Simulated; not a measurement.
# TaC (Fm-3m): a series of runs

The runs below take TaC through single point, equation of state, with r2SCAN.

Everything below comes from runs of the program. Logs are shortened: lines on timing, memory, paths and dates and some standing lists are left out, and cuts for length are marked.

## 1. Starting point

Symmetry: Fm-3m, No. 225, cubic system. The conventional cell has a = 4.446 Å, b = 4.446 Å, c = 4.446 Å, α = 90.00°, β = 90.00°, γ = 90.00°. Around Ta (site symmetry m-3m) lie 6 C at 2.22 Å. C (site symmetry m-3m) has 6 Ta at 2.22 Å as nearest neighbours.

## 2. Single point, r2SCAN, 10.33 Å³/atom (volume scaled by 0.94)

The input, input.yaml:

```yaml
crystal:
  lattice:
    - [0.0, 2.1776199197, 2.1776199197]
    - [2.1776199197, 0.0, 2.1776199197]
    - [2.1776199197, 2.1776199197, 0.0]
  atoms:
    - { symbol: Ta, position: [0.0, 0.0, 0.0] }
    - { symbol: C, position: [0.5, 0.5, 0.5] }
hamiltonian:
  xc: r2scan
  pseudopotentials: { kind: paw }
kpoints:
  mp_grid: { grid: [10, 10, 10] }
scf:
  occupations: { method: fermi_dirac, width: 0.05 }
output:
  forces: true
  stress: true
  eigenvalues: true
```

Potentials or basis: built-in PAW.

Started as:

```console
$ dft run input.yaml --threads 2 --pin off --max-ram 5632MiB --backend cpu --events-out ev --progress --plain --runs-dir out
```

Log:

```text
Warning: RAYON_NUM_THREADS=2 ignored (pool sized by the plan → 2); use --threads N
Engine: dft, x86_64-unknown-linux-gnu
Pseudopotentials: kind: paw
Pseudopotential: Ta, paw, valence charge 13, recommended cutoff 500 eV (meta_gga), Ta.paw
Pseudopotential: C, paw, valence charge 4, recommended cutoff 500 eV (meta_gga), C.paw
Functional definition: r2SCAN
  parameter k0 = 0.174
  parameter k1 = 0.065
  parameter a1 = 4.9479
  exchange = r2scan_x(k0 = k0, k1 = k1, a1 = a1)
  correlation = r2scan_c
Crystal: 2 atoms, lattice volume = 20.653 Å³
Basis set: ecut = 500 eV, 531 PW (Γ), exchange–correlation on 96×96×96 points (64 copies of the dense FFT grid, shifted against one another)
Bands: 13, of which v1, the nominal top of the filled ones, is band 9 counted from 1 (8 counted from 0)
Symmetry: 48 space group operations
Space group: Fm-3m (ITA 225), of the structure as read, at distance tolerance 2.7e-5 Å
k-points: 47 of 1000
Non-local potential: Ta, projectors of the file, l = 0: 3, l = 1: 2, l = 2: 2, l = 3: 1
Non-local potential: C, projectors of the file, l = 0: 2, l = 1: 2, l = 2: 1
PAW form: soft (Blöchl's): semilocal exchange-correlation on the pseudo side does not see the compensation charge
PAW frozen core: Ta, regenerated for the run's functional (the file was generated under x = pbe(κ = 0.804, μ = 0.2195149727645171), c = pbe(β = 0.06672455060314922))
PAW frozen core: C, regenerated for the run's functional (the file was generated under x = pbe(κ = 0.804, μ = 0.2195149727645171), c = pbe(β = 0.06672455060314922))
PAW one-centre angular grid: Ta, 590 points (default); XC on 160 Gauss nodes
PAW one-centre angular grid: C, 302 points (default); XC on 239 of its mesh's 2573 points in the sphere
Initial density: superposition of atomic densities (neutral atoms: chi_scale 0, normalization atom), corrected by the library's trained network
Initial wavefunctions: pseudopotential atomic-orbital guess
Functional: x = r2scan, c = r2scan; τ floored in thin density (d = 2e-4 eV/Å³)
SCF iter   1: F=—  HF=-10197.188404 eV  |F-HF|=—  |Δ(HF+E_count)|=         —  Δρ=6.90e-3  dr2=3.40e-3  dr2_τ=1.88e-1  ethr=1.77e-3  ⟨swp⟩=5.9  Hψ=3540  notcnv=0
preconditioner: auto → none  [insulator: Δε(μ)=0.219 eV  Ē_g=11.561 eV  σ=0.050 eV  W_gap=0.65  n_scr=8 (ndim 8)  ℏωp=24.5 eV  f_vac=0.000  D(μ)=0.22/eV (n_scr^D=0)  ε∞_Penn≈5.5]
SCF iter   2: F=—  HF=-10197.246124 eV  |F-HF|=—  |Δ(HF+E_count)|=   5.77e-2  Δρ=4.85e-3  dr2=3.02e-3  dr2_τ=1.89e-4  ethr=2.00e-5  ⟨swp⟩=2.0  Hψ=1539  notcnv=0  defer=10
SCF iter   3: F=—  HF=-10197.247266 eV  |F-HF|=—  |Δ(HF+E_count)|=   1.14e-3  Δρ=2.57e-3  dr2=1.04e-3  dr2_τ=1.74e-4  ethr=1.78e-5  ⟨swp⟩=2.0  Hψ=918  notcnv=0  defer=10
SCF iter   4: F=—  HF=-10197.247224 eV  |F-HF|=—  |Δ(HF+E_count)|=   4.12e-5  Δρ=1.16e-3  dr2=3.35e-4  dr2_τ=1.61e-5  ethr=6.14e-6  ⟨swp⟩=2.1  Hψ=741  notcnv=0  defer=10
SCF iter   5: F=—  HF=-10197.247175 eV  |F-HF|=—  |Δ(HF+E_count)|=   4.94e-5  Δρ=1.48e-4  dr2=4.51e-6  dr2_τ=2.35e-7  ethr=1.97e-6  ⟨swp⟩=2.1  Hψ=786  notcnv=0  defer=10
SCF iter   6: F=—  HF=-10197.247176 eV  |F-HF|=—  |Δ(HF+E_count)|=   1.34e-6  Δρ=2.23e-5  dr2=1.02e-7  dr2_τ=1.75e-8  ethr=2.65e-8  ⟨swp⟩=2.0  Hψ=819  notcnv=0  defer=10
SCF iter   7: F=-10197.247176 eV  HF=-10197.247176 eV  |F-HF|=1.06e-9  |Δ(HF+E_count)|=   1.33e-8  Δρ=5.90e-6  dr2=5.12e-9  dr2_τ=8.59e-10  ethr=5.88e-10  ⟨swp⟩=6.4  Hψ=2595  notcnv=0
SCF 1 converged in 7 iterations: F = -10197.247176 eV  dr2 = 5.12e-9
SCF converged after 7 iterations
Free energy (F): -10197.247176 eV
Harris-Foulkes:  -10197.247176 eV  (|F-HF|=1.06e-9)
Internal energy: -10197.245200 eV  (E = F + TS)
E sigma→0 (E₀):  -10197.246188 eV
Entropy (-TS):   -0.001977 eV (-0.988 meV/atom)
Fermi energy:    21.539580 eV
--- Per-component energies (eV) ---
  E_band       = -54.462890
  E_kinetic    = 464.001531
  E_local      = -511.142283  (includes V_loc(G=0)·N_el)
  E_nonlocal   = 42.008426
  E_hartree    = 178.155614
  E_xc         = -255.248944
  E_vxc        = -291.814839  (∫ρ·V_xc dr)
  E_paw        = -8524.691694  (= ΣΔE_a)
  E_vpaw       = -128.377153  (= ΣTr[D̂ρ^β])
  E_aug_tail   = 0.000067  (compensation charges beyond the density's cutoff)
  E_vtau       = 14.550305  (kinetic-family band-sum trace: ∫τ·v_τ [+ j·A + Jᵃ·Aᵃ] dr)
  E_ewald      = -1589.546863
  E_core_change = -0.781054  (= ΣΔE_core)
  E_smearing   = -0.001977  (= −TS)
  E_closure    = -0.000000  (closes the sum)
  Σ components = -10197.247176   (vs F -10197.247176, Δ=0.00e0)
--- Forces (eV/Å), atoms counted from 1 ---
  atom   1  Ta    -0.00000000     0.00000000     0.00000000
  atom   2  C      0.00000000     0.00000000     0.00000000
  max |Σ_I F_I| component: 3.42e-30 eV/Å
--- Stress (GPa, compression-positive) ---
       28.536754       0.000000       0.000000
       -0.000000      28.536754       0.000000
        0.000000       0.000000      28.536754
  P = ⅓ Tr σ = 28.5368 GPa (285.368 kbar)
--- Band table (eV; the first three rows and the last of 47) ---
  k-point 0: bands = ["-48.9759", "-14.5614", "-14.5614", "-14.5614", "5.3991", "20.1076", "20.1076", "20.1076", "20.9175", "20.9175", "20.9175", "22.3145", "22.3145"]
  k-point 1: bands = ["-48.9692", "-14.6598", "-14.5705", "-14.5705", "5.7154", "18.7295", "19.1768", "19.1768", "20.6948", "20.6948", "21.7101", "24.0988", "24.0988"]
  k-point 2: bands = ["-48.9517", "-14.9100", "-14.5941", "-14.5941", "6.5970", "16.7719", "17.5830", "17.5830", "21.5020", "21.5020", "22.4054", "26.6981", "26.6981"]
  k-point 46: bands = ["-48.8820", "-15.2295", "-15.0713", "-14.9068", "8.3974", "15.9760", "16.0915", "16.1937", "22.3308", "24.4247", "26.2987", "27.2093", "29.0344"]
```

It took 1.3 s on 2 threads of AMD EPYC 7R43 (Zen 3), shared host; peak memory 0.4 GiB.

Results:

```yaml
Free_energy: -10197.2472 eV
Pressure: 28.5 GPa
Band_gap_on_the_k_mesh: none (metal or under the smearing width)
```

Caveat: the PAW data sets come from PBE, with cores solved anew for the run's functional, which leaves a small shift of forces and pressure.

## 3. Single point, r2SCAN, 10.55 Å³/atom (volume scaled by 0.96)

Edit input.yaml of step 2 so:

```diff
@@ -2,5 +2,5 @@
   lattice:
-    - [0.0, 2.1776199197, 2.1776199197]
-    - [2.1776199197, 0.0, 2.1776199197]
-    - [2.1776199197, 2.1776199197, 0.0]
+    - [0.0, 2.1929557765, 2.1929557765]
+    - [2.1929557765, 0.0, 2.1929557765]
+    - [2.1929557765, 2.1929557765, 0.0]
   atoms:
```

Potentials or basis: built-in PAW.

Started as:

```console
$ dft run input.yaml --threads 2 --pin off --max-ram 5632MiB --backend cpu --events-out ev --progress --plain --runs-dir out
```

It took 1.7 s on 2 threads of AMD EPYC 7R43 (Zen 3), shared host; peak memory 0.4 GiB.

It converged, with:

* Free energy: -10197.3127 eV
* Pressure: 19.4 GPa
* Band gap on the k mesh: none (metal or under the smearing width)

Caveat: the PAW data sets come from PBE, with cores solved anew for the run's functional, which leaves a small shift of forces and pressure.

## 4. Single point, r2SCAN, 10.77 Å³/atom (volume scaled by 0.98)

Edit input.yaml of step 3 so:

```diff
@@ -2,5 +2,5 @@
   lattice:
-    - [0.0, 2.1929557765, 2.1929557765]
-    - [2.1929557765, 0.0, 2.1929557765]
-    - [2.1929557765, 2.1929557765, 0.0]
+    - [0.0, 2.2080800874, 2.2080800874]
+    - [2.2080800874, 0.0, 2.2080800874]
+    - [2.2080800874, 2.2080800874, 0.0]
   atoms:
@@ -19 +19,5 @@
   eigenvalues: true
+  write_density: true
+  write_potential: true
+  elf: true
+  volumetric_format: npy
```

Started as:

```console
$ dft run input.yaml --threads 2 --pin off --max-ram 5632MiB --backend cpu --events-out ev --progress --plain --runs-dir out
```

Run time: 2 s. Hardware: 2 threads of AMD EPYC 7R43 (Zen 3), shared host; peak memory 0.4 GiB.

The run converged. Its results:

* Free energy: -10197.3543 eV
* Pressure: 11.1 GPa
* Band gap on the k mesh: none (metal or under the smearing width)

Caveat: the PAW data sets come from PBE, with cores solved anew for the run's functional, which leaves a small shift of forces and pressure.

## 5. Single point, r2SCAN, 10.99 Å³/atom

Edit input.yaml of step 4 so:

```diff
@@ -2,5 +2,5 @@
   lattice:
-    - [0.0, 2.2080800874, 2.2080800874]
-    - [2.2080800874, 0.0, 2.2080800874]
-    - [2.2080800874, 2.2080800874, 0.0]
+    - [0.0, 2.223, 2.223]
+    - [2.223, 0.0, 2.223]
+    - [2.223, 2.223, 0.0]
   atoms:
```

Started as:

```console
$ dft run input.yaml --threads 2 --pin off --max-ram 5632MiB --backend cpu --events-out ev --progress --plain --runs-dir out
```

It took 1.5 s on 2 threads of AMD EPYC 7R43 (Zen 3), shared host; peak memory 0.4 GiB.

The run converged. Its results:

| Quantity | Value |
| --- | --- |
| Free energy | -10197.3743 eV |
| Pressure | 3.6 GPa |
| Band gap on the k mesh | none (metal or under the smearing width) |

Caveat: the PAW data sets come from PBE, with cores solved anew for the run's functional, which leaves a small shift of forces and pressure.

## 6. Single point, r2SCAN, 11.21 Å³/atom (volume scaled by 1.02)

Edit input.yaml of step 5 so:

```diff
@@ -2,5 +2,5 @@
   lattice:
-    - [0.0, 2.223, 2.223]
-    - [2.223, 0.0, 2.223]
-    - [2.223, 2.223, 0.0]
+    - [0.0, 2.2377222834, 2.2377222834]
+    - [2.2377222834, 0.0, 2.2377222834]
+    - [2.2377222834, 2.2377222834, 0.0]
   atoms:
@@ -19,5 +19 @@
   eigenvalues: true
-  write_density: true
-  write_potential: true
-  elf: true
-  volumetric_format: npy
```

Potentials or basis: built-in PAW.

Started as:

```console
$ dft run input.yaml --threads 2 --pin off --max-ram 5632MiB --backend cpu --events-out ev --progress --plain --runs-dir out
```

Run time: 1.3 s. Hardware: 2 threads of AMD EPYC 7R43 (Zen 3), shared host; peak memory 0.41 GiB.

Results (log left out):

```yaml
Free_energy: -10197.3749 eV
Pressure: -3.1 GPa
Band_gap_on_the_k_mesh: none (metal or under the smearing width)
```

Caveat: the PAW data sets come from PBE, with cores solved anew for the run's functional, which leaves a small shift of forces and pressure.

## 7. Single point, r2SCAN, 11.42 Å³/atom (volume scaled by 1.04)

Edit input.yaml of step 6 so:

```diff
@@ -2,5 +2,5 @@
   lattice:
-    - [0.0, 2.2377222834, 2.2377222834]
-    - [2.2377222834, 0.0, 2.2377222834]
-    - [2.2377222834, 2.2377222834, 0.0]
+    - [0.0, 2.2522533547, 2.2522533547]
+    - [2.2522533547, 0.0, 2.2522533547]
+    - [2.2522533547, 2.2522533547, 0.0]
   atoms:
```

Started as:

```console
$ dft run input.yaml --threads 2 --pin off --max-ram 5632MiB --backend cpu --events-out ev --progress --plain --runs-dir out
```

It took 1.5 s on 2 threads of AMD EPYC 7R43 (Zen 3), shared host; peak memory 0.4 GiB.

The run converged. Its results:

```yaml
Free_energy: -10197.3579 eV
Pressure: -9.2 GPa
Band_gap_on_the_k_mesh: none (metal or under the smearing width)
```

Caveat: the PAW data sets come from PBE, with cores solved anew for the run's functional, which leaves a small shift of forces and pressure.

## 8. Single point, r2SCAN, 11.64 Å³/atom (volume scaled by 1.06)

Edit input.yaml of step 7 so:

```diff
@@ -2,5 +2,5 @@
   lattice:
-    - [0.0, 2.2522533547, 2.2522533547]
-    - [2.2522533547, 0.0, 2.2522533547]
-    - [2.2522533547, 2.2522533547, 0.0]
+    - [0.0, 2.2665993042, 2.2665993042]
+    - [2.2665993042, 0.0, 2.2665993042]
+    - [2.2665993042, 2.2665993042, 0.0]
   atoms:
```

Started as:

```console
$ dft run input.yaml --threads 2 --pin off --max-ram 5632MiB --backend cpu --events-out ev --progress --plain --runs-dir out
```

It took 1.6 s on 2 threads of AMD EPYC 7R43 (Zen 3), shared host; peak memory 0.41 GiB.

It converged, with:

```yaml
Free_energy: -10197.3250 eV
Pressure: -14.7 GPa
Band_gap_on_the_k_mesh: none (metal or under the smearing width)
```

Caveat: the PAW data sets come from PBE, with cores solved anew for the run's functional, which leaves a small shift of forces and pressure.

## 9. Equation of state, r2SCAN

Potentials or basis: built-in PAW.

No new run: the results of the series are fitted here.

Results:

```yaml
Equilibrium_volume: 11.10 Å³/atom
Bulk_modulus: 339 GPa
Pressure_derivative_of_the_bulk_modulus: 4.1
```

Energy against volume, from the lowest point:
| volume (Å³/atom) | energy (meV/atom) |
| --- | --- |
| 10.326 | 63.85 |
| 10.546 | 31.11 |
| 10.766 | 10.31 |
| 10.985 | 0.29 |
| 11.205 | 0.00 |
| 11.425 | 8.49 |
| 11.645 | 24.92 |

Caveat: the PAW data sets were made with another functional, which shifts forces and pressure a little. The run has no spin-orbit coupling, so splittings on Ta are missing.
